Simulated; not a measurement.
Space group I4_1/amd:1 (No. 141). a = 4.031 Å, b = 4.031 Å, c = 10.760 Å, α = 90.00°, β = 90.00°, γ = 90.00°
```tsv
atom	site	symmetry	x	y	z
Zr	4a	-4m2	0.0000	0.0000	0.0000
O	8e	2mm.	0.5000	0.5000	0.2988
```

Equation of state of this ZrO$_{2}$ structure (not necessarily the ground state), with shape and atoms relaxed at each volume where symmetry leaves them free. Level of theory: DFT PBE, scalar-relativistic, plane waves, PAW.

Cutoff 420 eV; k points 8×8×8 on the computed 6-atom cell (Γ-centred); Gaussian smearing, width 0.02 eV; no spin polarisation.

```json
{"V (Å³/atom)": "12.823", "E − E(largest V) (meV/atom)": "68.13", "P (GPa)": "26.74", "gap on mesh (eV)": "3.92"}
{"V (Å³/atom)": "13.260", "E − E(largest V) (meV/atom)": "6.08", "P (GPa)": "18.89", "gap on mesh (eV)": "3.98"}
{"V (Å³/atom)": "13.698", "E − E(largest V) (meV/atom)": "-35.56", "P (GPa)": "11.82", "gap on mesh (eV)": "3.99"}
{"V (Å³/atom)": "14.135", "E − E(largest V) (meV/atom)": "-58.99", "P (GPa)": "5.50", "gap on mesh (eV)": "3.96"}
{"V (Å³/atom)": "14.572", "E − E(largest V) (meV/atom)": "-66.32", "P (GPa)": "0.00", "gap on mesh (eV)": "3.91"}
{"V (Å³/atom)": "15.009", "E − E(largest V) (meV/atom)": "-59.66", "P (GPa)": "-4.77", "gap on mesh (eV)": "3.84"}
{"V (Å³/atom)": "15.446", "E − E(largest V) (meV/atom)": "-40.91", "P (GPa)": "-8.88", "gap on mesh (eV)": "3.76"}
{"V (Å³/atom)": "16.029", "E − E(largest V) (meV/atom)": "0.00", "P (GPa)": "-13.46", "gap on mesh (eV)": "3.63"}
```

Problem. Fit a third-order Birch–Murnaghan equation to E(V).

Solution. V0 = 14.58 Å³/atom, B0 = 169 GPa, B0' = 3.5.

This form isn't the usual stable structure of the compound.

Wall-clock times with 6 atoms in the input, where recorded: PBE fixed-volume relaxation (7 runs), 37 to 70 s each; PBE cell relaxation, 62 s. They ran on one thread of Arm Neoverse V1. Launch command: `dft run input.yaml --threads 1 --pin off --max-ram 2560MiB --backend cpu --events-out ev --progress --plain --runs-dir out`. This isn't a like-for-like benchmark. The hosts were shared, and the program was a development build.
